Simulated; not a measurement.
The system is Ti3Nb.

```xyz
4
Lattice="-1.9776 1.9776 4.4915 1.9776 -1.9776 4.4915 1.9776 1.9776 -4.4915" Properties=species:S:1:pos:R:3 pbc="T T T"
Nb    0.0000    0.0000    0.0000
Ti    0.0000    0.0000    4.4915
Ti    1.9776    0.0000    2.2458
Ti    0.0000    1.9776    2.2458
```

The cell comes from a database or a generator and needn't be the stable form of this composition.

Below is the output of the program for this cell. Logs are shortened: lines on timing, memory, paths and dates and some standing lists are left out, and cuts for length are marked.

```text
Warning: RAYON_NUM_THREADS=2 ignored (pool sized by the plan → 2); use --threads N
Engine: dft, x86_64-unknown-linux-gnu
Pseudopotentials: kind: paw
Pseudopotential: Nb, paw, valence charge 13, recommended cutoff 420 eV (normal), Nb.paw
Pseudopotential: Ti, paw, valence charge 12, recommended cutoff 420 eV (normal), Ti.paw
Functional definition: PBEsol
  exchange = pbesol_x
  correlation = pbesol_c
Crystal: 4 atoms, lattice volume = 70.261 Å³
Basis set: ecut = 420 eV, 1371 PW (Γ), exchange–correlation on 72×72×72 points (8 copies of the dense FFT grid, shifted against one another)
Bands: 30, of which v1, the nominal top of the filled ones, is band 25 counted from 1 (24 counted from 0)
Symmetry: 16 space group operations
Space group: I4/mmm (ITA 139), of the structure as read, at distance tolerance 4.1e-5 Å
k-points: 59 of 512
Non-local potential: Nb, projectors of the file, l = 0: 3, l = 1: 2, l = 2: 2, l = 3: 1
Non-local potential: Ti, projectors of the file, l = 0: 3, l = 1: 2, l = 2: 3, l = 3: 1
PAW form: soft (Blöchl's): semilocal exchange-correlation on the pseudo side does not see the compensation charge
PAW frozen core: Nb, regenerated for the run's functional, and the local potential with it (the file was generated under x = pbe(κ = 0.804, μ = 0.2195149727645171), c = pbe(β = 0.06672455060314922))
PAW frozen core: Ti, regenerated for the run's functional, and the local potential with it (the file was generated under x = pbe(κ = 0.804, μ = 0.2195149727645171), c = pbe(β = 0.06672455060314922))
PAW one-centre angular grid: Nb, 590 points (default); XC on 64 Gauss nodes
[... 142 lines left out ...]
  k-point 1: bands = ["-42.1328", "-42.0097", "-41.9792", "-39.9043", "-18.6939", "-18.6136", "-18.5982", "-18.4823", "-18.4235", "-18.3315", "-18.2886", "-18.2111", "-18.1949", "-16.0302", "-15.9937", "-15.9760", "8.5984", "11.5777", "12.0874", "12.5213", "12.7333", "13.1471", "13.6483", "13.8705", "14.3363", "14.5370", "15.1532", "15.2872", "15.6452", "16.1736"]
  k-point 2: bands = ["-42.1055", "-42.0321", "-41.9807", "-39.9061", "-18.7403", "-18.5542", "-18.5454", "-18.5003", "-18.4266", "-18.3829", "-18.2950", "-18.2144", "-18.1964", "-16.0675", "-15.9904", "-15.9818", "9.6248", "12.2349", "12.2666", "12.7030", "12.9657", "13.1632", "13.3673", "13.9835", "14.4786", "14.7742", "14.8200", "14.9212", "15.6585", "15.7142"]
  k-point 58: bands = ["-42.1296", "-42.0004", "-41.9923", "-39.9052", "-18.7146", "-18.7146", "-18.4809", "-18.3851", "-18.3851", "-18.3580", "-18.3303", "-18.2238", "-18.2238", "-16.0128", "-15.9913", "-15.9913", "10.1215", "10.3331", "11.0677", "11.5893", "12.2004", "12.2004", "12.9285", "13.4981", "14.5744", "14.7896", "16.5753", "16.5753", "16.8118", "16.8118"]
--- Elastic constants: 4 strain directions × 2 members + reference (group order 16) ---
  dense FFT box of the reference and of every strained cell: 36×36×36
  strains applied: 11, 33, 23, 12; error gains: componentwise 1.00 (the most a stress slope's error grows in a printed constant), spectral 1.41 (1 for all six strains in a standard setting)
  C = ∂σ_k/∂η_j (tension-positive GPa; Voigt order 11 22 33 23 13 12):
       125.288    106.309     99.719      0.000      0.000     -0.000
       106.309    125.288     99.719      0.000      0.000     -0.000
        98.913     98.913    153.866     -0.000      0.000      0.000
         0.000      0.000      0.000     37.059      0.000      0.000
         0.000      0.000     -0.000      0.000     37.059      0.000
         0.000      0.000      0.000      0.000      0.000     37.931
  reference stress σ⁰ (GPa):      4.762      4.762      5.567     -0.000     -0.000     -0.000
  C* (energy form; C + prestress term) asymmetry max|C*_kj − C*_jk| = 9.338e-5 GPa — a small one proves nothing (zero by symmetry where the batch's group is 432, −43m or m−3m); a large one is finite-difference/SCF noise where every solve meets its electron count
  moduli (Voigt/Reuss/Hill, GPa): K = 112.70/111.97/112.34   G = 29.04/21.91/25.48   E = 71.06   ν = 0.395
  mechanically stable: yes (min eigenvalue of sym C = 18.98 GPa)
  strain η (Voigt 11):  stress-route row diagonal C_11 = 125.29 GPa, energy-path curvature d²(F+E_count+ΔE)/dδ²/Ω₀ = 125.29 GPa
         δ    σ_11 (GPa)             F (eV)   n_scf  n_hpsi   n_pw
    -2.000e-3       4.5100      -11916.7961218       9   51707   1395
     2.000e-3       5.0111      -11916.7877693       6   39594   1396
  strain η (Voigt 33):  stress-route row diagonal C_33 = 153.87 GPa, energy-path curvature d²(F+E_count+ΔE)/dδ²/Ω₀ = 153.85 GPa
         δ    σ_33 (GPa)             F (eV)   n_scf  n_hpsi   n_pw
    -2.000e-3       5.2589      -11916.7968041       9   31821   1392
     2.000e-3       5.8744      -11916.7870379       6   24635   1398
  strain η (Voigt 23):  stress-route row diagonal C_44 = 37.06 GPa, energy-path curvature d²(F+E_count+ΔE)/dδ²/Ω₀ = 34.48 GPa
         δ    σ_23 (GPa)             F (eV)   n_scf  n_hpsi   n_pw
    -2.000e-3      -0.0741      -11916.7920253       7   73618   1395
     2.000e-3       0.0741      -11916.7920253       6   62234   1395
  strain η (Voigt 12):  stress-route row diagonal C_66 = 37.93 GPa, energy-path curvature d²(F+E_count+ΔE)/dδ²/Ω₀ = 35.53 GPa
         δ    σ_12 (GPa)             F (eV)   n_scf  n_hpsi   n_pw
    -2.000e-3      -0.0759      -11916.7920244       8   49761   1396
     2.000e-3       0.0759      -11916.7920244       6   38805   1396
```

Q: What input gives this log?

A: Elastic constants with PBEsol, no spin polarisation. The files as run (others can give the same):

input.yaml
```yaml
crystal:
  lattice:
    - [-1.977571, 1.977571, 4.491512]
    - [1.977571, -1.977571, 4.491512]
    - [1.977571, 1.977571, -4.491512]
  atoms:
    - { symbol: Nb, position: [0.0, 0.0, 0.0] }
    - { symbol: Ti, position: [0.5, 0.5, 0.0] }
    - { symbol: Ti, position: [0.25, 0.75, 0.5] }
    - { symbol: Ti, position: [0.75, 0.25, 0.5] }
hamiltonian:
  xc: pbesol
  pseudopotentials: { kind: paw }
kpoints:
  mp_grid: { grid: [8, 8, 8] }
scf:
  occupations: { method: fermi_dirac, width: 0.05 }
output:
  forces: true
  stress: true
elastic:
  mode: clamped_ion
  stencil: two_point
```

Potentials or basis: built-in PAW.
Run with:
```bash
$ dft run input.yaml --threads 2 --pin off --max-ram 5632MiB --backend cpu --events-out ev --progress --plain --runs-dir out
```

Caveat: the cell is more than 3 GPa from zero pressure, which shifts response properties; elastic constants of metals need much finer meshes, so these are rough; the PAW data sets come from PBE, with cores solved anew for the run's functional, which leaves a small shift of forces and pressure.

Time and hardware: a run of the PBEsol elastic-constant calculation behind this (4 atoms in its input) needed 64 s (wall time) on 2 threads of AMD EPYC 7R43 (Zen 3), with a peak memory of 0.59 GiB. The host was shared, so the time is rough. The program was a development build.
